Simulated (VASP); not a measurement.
**NbAl3 under changes of volume**

One of the cells (15.657 Å³/atom); the others are scaled copies at fixed shape and fractional positions:

```xyz
4
Lattice="-1.9118 1.9118 4.2837 1.9118 -1.9118 4.2837 1.9118 1.9118 -4.2837" Properties=species:S:1:pos:R:3 pbc="T T T"
Nb    0.0000    0.0000    0.0000
Al    1.9118    0.0000    2.1419
Al    0.0000    1.9118    2.1419
Al    0.0000    0.0000    4.2837
```

The cell comes from a database or a generator and needn't be the stable form of this composition.

| Item | Value |
| --- | --- |
| Program | VASP 6.6.1 |
| Functional | PBEsol |
| Potentials or basis | VASP PAW PBE potentials, release 64 (Nb_sv, Al) |
| Cutoff | 520 eV |
| k mesh | 8 × 8 × 8 |
| Occupations | fermi-dirac, width 0.05 eV |
| Spin | no spin polarisation |

```tsv
volume (Å³/atom)	energy over the lowest point (meV/atom)	pressure (GPa)
15.031	11.29	5.9
15.344	2.75	2.8
15.657	0.00	0.0
15.971	2.48	-2.5
16.284	?	?
```

Task: What does the run at 16.284 Å³/atom give?

Result: Energy over the lowest point 9.67 meV/atom; pressure -4.8 GPa.

Worked out: A Birch-Murnaghan fit of order 2 (a polynomial in V^(-2/3)) to the other rows has its minimum at 15.66 Å³/atom with B0 = V·E''(V) = 134 GPa at fixed shape and positions, which overstates the stiffness. It gives 9.70 meV/atom at 16.284 Å³/atom, against the run's 9.67, and -dE/dV = -4.8 GPa, against -4.8.

Energies are extrapolated to zero smearing.

Caveats: the PAW data sets were made with another functional, which shifts forces and pressure a little.

Run times: 5 timed runs behind this (PBEsol equation of state; inputs of 4 atoms) took 50 to 67 s of wall time each (median 52 s), on 2 MPI ranks of Intel Xeon Platinum 8259CL (Skylake/Cascade Lake). Launch command: `mpirun -np 2 vasp_std > vasp.out`. The hosts were shared with other jobs, which can slow a run.
